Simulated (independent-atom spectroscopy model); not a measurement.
**Photoelectron survey of Ti₂Pd**

Material: Ti₂Pd, density 6.995 g/cm³ (from a cell in the Crystallography Open Database). Peak areas are calculated for a homogeneous solid (computed cross sections, dipole angular factors, TPP-2M paths, tabulated binding energies of the elements, no chemical shifts). The TPP-2M gap parameter is set to 0, which shortens the paths if the solid is an insulator. At this photon energy non-dipole terms are ignored and TPP-2M is extrapolated. Listed are full shells bound by more than 14 eV, with kinetic energy above 150 eV and area above 1 % of the strongest (a doublet is listed only if both partners pass the cuts on binding and kinetic energy, and then whole if its stronger partner passes 1 %); Auger lines and the 2s levels of N, O and F are left out, and shallow levels are bands in real solids.

Conditions: photon energy 9251.7 eV, 60° between source and analyser.

Peaks as binding energy (eV) (assignment, relative intensity): 50.9 (Pd 4p3/2, 1.9), 55.7 (Pd 4p1/2, 1.1), 58.7 (Ti 3s, 1.8), 87.1 (Pd 4s, 2.2), 335.2 (Pd 3d5/2, 2.0), 340.5 (Pd 3d3/2, 1.4), 453.8 (Ti 2p3/2, 3.2), 460.2 (Ti 2p1/2, 1.7), 532.3 (Pd 3p3/2, 11.5), 559.9 (Pd 3p1/2, 6.6), 560.9 (Ti 2s, 12.8), 671.6 (Pd 3s, 11.2), 3173.0 (Pd 2p3/2, 54.7), 3330.0 (Pd 2p1/2, 30.9), 3604.0 (Pd 2s, 41.3), 4966.0 (Ti 1s, 100.0).

Q: How do the shares of the listed intensity compare with the atomic fractions?

A: Pd: 58.0 % of the intensity, 33.3 % of the atoms; Ti: 42.0 % of the intensity, 66.7 % of the atoms. Subshell cross sections and mean free paths differ from peak to peak.
